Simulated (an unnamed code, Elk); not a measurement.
## Core levels against volume in SnS2

```xyz
3
Lattice="3.5983 0.0000 0.0000 -1.7992 3.1162 0.0000 0.0000 0.0000 5.4940" Properties=species:S:1:pos:R:3 pbc="T T T"
Sn    0.0000    0.0000    0.0000
S     1.7992    1.0387    1.4499
S     0.0000    2.0775    4.0441
```

Atom numbers follow the list: Sn1, S2, S3.

Conventional cell: a = 3.598 Å, b = 3.598 Å, c = 5.494 Å, α = 90.00°, β = 90.00°, γ = 120.00°. Sn (atom 1) is surrounded by 6 S at 2.53 Å. S (atom 2) is surrounded by 3 Sn at 2.53 Å.

The geometry is COD entry 7038081, unchecked; take it as a test cell.

Computed with DFT, PBE, all-electron APW+lo, Dirac cores, scalar-relativistic bands (Elk 11.2.3 with local patches).

Sampling and basis: a Γ-centred 9×9×5 k mesh, Fermi–Dirac smearing of 0.0272 eV, R·Kmax = 8 on the mean sphere radius, lmax = 10, no spin polarisation; local orbitals for empty d or f shells were added to the species files; the unnamed code's LAPW agrees with Elk's plain run of this crystal within 0.15 eV in the gap (where the two part, Elk's levels and gaps are left out).

The cell is scaled evenly. Fractional coordinates are held (clamped ions).

Sphere radii are held at Sn 2.38, S 2.02 bohr; cores are solved by the Dirac equation on point nuclei.

Only quantities that a quadratic follows smoothly over the whole series are listed; rougher ones are left out.

```
ln(V/Vcell)  Sn 4s below the valence top (eV)  S 2p3/2 below the valence top (eV)
    -0.0619                           129.322                             149.268
    -0.0202                           129.266                             149.227
    -0.0101                           129.254                             149.217
     0.0000                           129.246                             149.212
     0.0100                           129.230                             149.198
     0.0198                           129.221                             149.191
     0.0392                           129.205                             149.179
     0.0583                           129.191                             149.168
```

Question: Fit the series: how does the valence top move against each core level?

Answer: Least-squares fits y = p0 + p1 x + p2 x² to the rows give Sn 4s below the valence top (eV): p1 = -1.09, p2 = 3.2; S 2p3/2 below the valence top (eV): p1 = -0.835, p2 = 2.2. Were the core levels fixed on an absolute scale, p1 would be the deformation potential of the valence top; they shift too, and differently on each atom.

Question: One run, at ln(V/Vcell) = -0.0408, is withheld. Predict its row.

Answer: The fits give 129.292, 149.246; the run gave 129.293, 149.247.

Wall-clock times with 3 atoms in the input: unnamed code, 45 s, on one thread (where recorded). The times give a sense of scale. Some hosts were shared, so the times are rough. The unnamed code was a development build.
